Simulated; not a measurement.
**InRh under changes of volume**

One of the cells (16.323 Å³/atom); the others are scaled copies at fixed shape and fractional positions:

```
In Rh
1.0
     3.19600    0.00000    0.00000
     0.00000    3.19600    0.00000
     0.00000    0.00000    3.19600
In Rh
1 1
Cartesian
  1.5980 1.5980 1.5980
  0.0000 0.0000 0.0000
```

| Property | Result |
| --- | --- |
| Program | unnamed code |
| Functional | PBE |
| Potentials or basis | all-electron LAPW, scalar-relativistic |
| Cutoff | 282 eV (chosen from the basis error) |
| Basis error allowed | 0.0005 eV/atom |
| k mesh | 8 × 8 × 8 |
| Occupations | fermi-dirac, width 0.05 eV |
| Spin | no spin polarisation |

```csv
volume (Å³/atom),energy over the lowest point (meV/atom),pressure (GPa)
15.343,?,?
15.670,53.74,14.6
15.996,28.65,10.2
16.323,11.93,6.3
16.649,2.65,2.9
16.976,0.00,-0.2
17.302,3.22,-2.9
```

Question: What does the run at 15.343 Å³/atom give?

Answer: Energy over the lowest point 88.23 meV/atom; pressure 19.4 GPa.

Worked out: A Birch-Murnaghan fit of order 3 (a polynomial in V^(-2/3)) to the other rows has its minimum at 16.95 Å³/atom with B0 = V·E''(V) = 151 GPa and B' = 5.2. It gives 88.36 meV/atom at 15.343 Å³/atom, against the run's 88.23, and -dE/dV = 19.5 GPa, against 19.4.

Energies are extrapolated to zero smearing.

Time and hardware: 6 timed runs behind this (PBE single point; inputs of 2 atoms) needed 9.6 to 12 s of wall time each (median 10 s), on one thread of Intel Xeon Platinum 8488C (Sapphire Rapids). Launch command: `dft run input.yaml --threads 1 --pin off --max-ram 3072MiB --backend cpu --events-out ev --progress --plain --runs-dir out`. The hosts were shared, so the times are rough. The program was a development build.
